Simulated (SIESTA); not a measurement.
Runs of SIESTA 5.4.2 on TiSe. It takes space group P6_3/mmc (No. 194, hexagonal). The conventional cell has a = 3.559 Å, b = 3.559 Å, c = 6.220 Å, α = 90.00°, β = 90.00°, γ = 120.00°. Se (site symmetry -6m2) is surrounded by 6 Ti at 2.58 Å. Ti (site symmetry -3m) has 6 Se at 2.58 Å as nearest neighbours. 

| task | level | potentials or basis | cell | gap on the mesh (eV) | pressure (GPa) | V0 of scaled cells (Å³/atom) | B0 (GPa) | largest force (eV/Å) |
| --- | --- | --- | --- | --- | --- | --- | --- | --- |
| single point | PBEsol | PseudoDojo 0.4 standard (PBEsol files), DZP (energy shift 0.003 Ry; two zetas on semicore shells) | atoms moved at random, drawn with an rms of 0.05 Å | none | 2.5 | - | - | 0.52 |
| band structure | LDA | PseudoDojo 0.4 standard (LDA files), DZP (energy shift 0.003 Ry; two zetas on semicore shells) | as given | none | -1.1 | - | - | - |
| single point | PBE | PseudoDojo 0.4 standard (PBE files), DZP (energy shift 0.003 Ry; two zetas on semicore shells) | as given | none | 7.4 | - | - | - |
| equation of state | PBEsol | PseudoDojo 0.4 standard (PBEsol files), DZP (energy shift 0.003 Ry; two zetas on semicore shells) | as given | - | - | (a) | 123 | - |
| single point | PBE | PseudoDojo 0.4 standard (PBE files), DZP (energy shift 0.003 Ry; two zetas on semicore shells) | atoms moved at random, drawn with an rms of 0.05 Å | none | 7.6 | - | - | 0.54 |
| equation of state | LDA | PseudoDojo 0.4 standard (LDA files), DZP (energy shift 0.003 Ry; two zetas on semicore shells) | as given | - | - | 16.92 | (b) | - |
| band structure | PBEsol | PseudoDojo 0.4 standard (PBEsol files), DZP (energy shift 0.003 Ry; two zetas on semicore shells) | as given | none | 2.2 | - | - | - |
| single point | PBEsol | PseudoDojo 0.4 standard (PBEsol files), DZP (energy shift 0.003 Ry; two zetas on semicore shells) | as given | none | 2.2 | - | - | - |

Alike in all rows: no spin polarisation; k mesh 9 × 9 × 5; smearing fermi-dirac 0.05 eV; grid cutoff 800 Ry; energy shift 0.003 Ry.

Question: Fill in the values left out.

Answer: (a) 17.36; (b) 131.

Caveats: the basis of atomic orbitals isn't converged, which shifts pressures, moduli and gaps; the cell was scaled at fixed shape and fractional positions, which overstates the stiffness of a crystal with free parameters, most of all of layers and chains (some runs).

A k mesh can miss the band edges, and the runs leave out spin-orbit coupling on Se.

A gap of «none» marks a metal or a gap under the smearing width.

Wall time of the runs with 4 atoms in the input: PBEsol single point (2 runs), 1.8 to 2 min each; PBEsol band structure, 1.9 min; PBE single point (2 runs), 1.8 to 2 min each; LDA band structure, 2.5 min; LDA equation of state, 11 min; PBEsol equation of state, 13 min. They ran on one thread of Arm Neoverse V1 or Intel Xeon 6975P-C (Granite Rapids). Each time covers all that its run computed. The hosts were shared with other jobs.
